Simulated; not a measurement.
## NiPt: the effect of functional

The system is NiPt.

```
Pt Ni
1.0
     2.69175    0.00000    0.00000
     0.00000    2.69175    0.00000
     0.00000    0.00000    3.55430
Pt Ni
1 1
Direct
  0.00000 0.00000 0.00000
  0.50000 0.50000 0.50000
```

The cell comes from a database or a generator and needn't be the stable form of this composition.

The cell isn't the ideal one: volume scaled by 0.98.

Alike in all runs:

- Program: an electronic-structure code
- Task: single point
- Potentials or basis: built-in PAW
- k mesh: 10 × 10 × 8
- Occupations: fermi-dirac, width 0.05 eV
- Spin: collinear spin, ferromagnetic start
- Starting moments: [0.0, 1.0] μB

```csv
functional,cutoff,pressure (GPa),moment (μB)
LDA,420 eV (not typed: the program's choice for these potentials),-7.4,0.94
PBEsol,420 eV (not typed: the program's choice for these potentials),-0.6,1.07
r2SCAN,500 eV (not typed: the program's choice for these potentials),?,?
```

Question: What does the run with functional r2SCAN give?

Answer: Pressure 4.8 GPa; moment 1.34 μB.

Caveats: the PAW data sets come from PBE, with cores solved anew for the run's functional, which leaves a small shift of forces and pressure; the magnetic or orbital state may not be the lowest (some runs).

Wall time of the runs with 2 atoms in the input: PBEsol single point, 12 s; LDA single point, 12 s; r2SCAN single point, 37 s. They ran on one thread of Intel Xeon at 2.3 GHz. This isn't a like-for-like benchmark. The hosts were shared, so the times are rough. The program was a development build.
